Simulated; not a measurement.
Cl:

```xyz
4
Lattice="3.1450 -2.2500 0.0000 3.1450 2.2500 0.0000 0.0000 0.0000 8.2100" Properties=species:S:1:pos:R:3 pbc="T T T"
Cl    3.1450    0.5850    3.2840
Cl    3.1450    1.6650    7.3890
Cl    3.1450   -0.5850    4.9260
Cl    3.1450   -1.6650    0.8210
```

* Program: an electronic-structure code
* Task: relaxation of cell and atoms
* Functional: PBEsol
* Dispersion: D3(BJ)
* Potentials or basis: built-in PAW
* Cutoff: 420 eV (not typed: the program's choice for these potentials)
* k mesh: 7 × 7 × 4
* Occupations: fermi-dirac, width 0.05 eV
* Spin: no spin polarisation

At the start: volume 29.05 Å³/atom.

Question: How do energy, volume and symmetry change on relaxing?

Answer: It ends after 10 steps and the volume is 23.79 Å³/atom (-18.1 %); space group Cmce (No. 64, to 0.05 Å).

The path:
| step | energy change (eV) | largest force (eV/Å) | volume (Å³) |
| --- | --- | --- | --- |
| 1 | 0.0000 | 0.1765 | 116.19 |
| 2 | -0.1043 | 0.2102 | 105.79 |
| 3 | -0.1398 | 0.0566 | 101.25 |
| 4 | -0.1601 | 0.0210 | 98.64 |
| 5 | -0.1753 | 0.0355 | 95.34 |
| 6 | -0.1781 | 0.1137 | 95.11 |
| 7 | -0.1821 | 0.0051 | 94.93 |
| 8 | -0.1825 | 0.0054 | 94.55 |
| 9 | -0.1827 | 0.0026 | 95.16 |
| 10 | -0.1824 | 0.0026 | 95.16 |

Final structure:
```
Cl
1.0
     3.17129   -1.90440    0.00000
     3.17129    1.90440    0.00000
     0.00000    0.00000    7.87847
Cl
4
Direct
  0.36750 0.63250 0.38774
  0.13250 0.86750 0.88774
  0.63250 0.36750 0.61226
  0.86750 0.13250 0.11226
```

Caveat: the volume moved by over 15 %; the plane-wave basis is chosen anew once the cell has moved, so the energies of steps on either side of that aren't comparable; the PAW data sets come from PBE, with cores solved anew for the run's functional, which leaves a small shift of forces and pressure.

Timing: the PBEsol+D3(BJ) cell relaxation behind this (4 atoms in its input) took 29 s (wall time) on 2 threads of Intel Xeon Platinum 8259CL (Skylake/Cascade Lake), with a peak memory of 0.48 GiB. Command: `dft run input.yaml --threads 2 --pin off --max-ram 5632MiB --backend cpu --events-out ev --progress --plain --runs-dir out`. The host was shared with other jobs. The program was a development build.
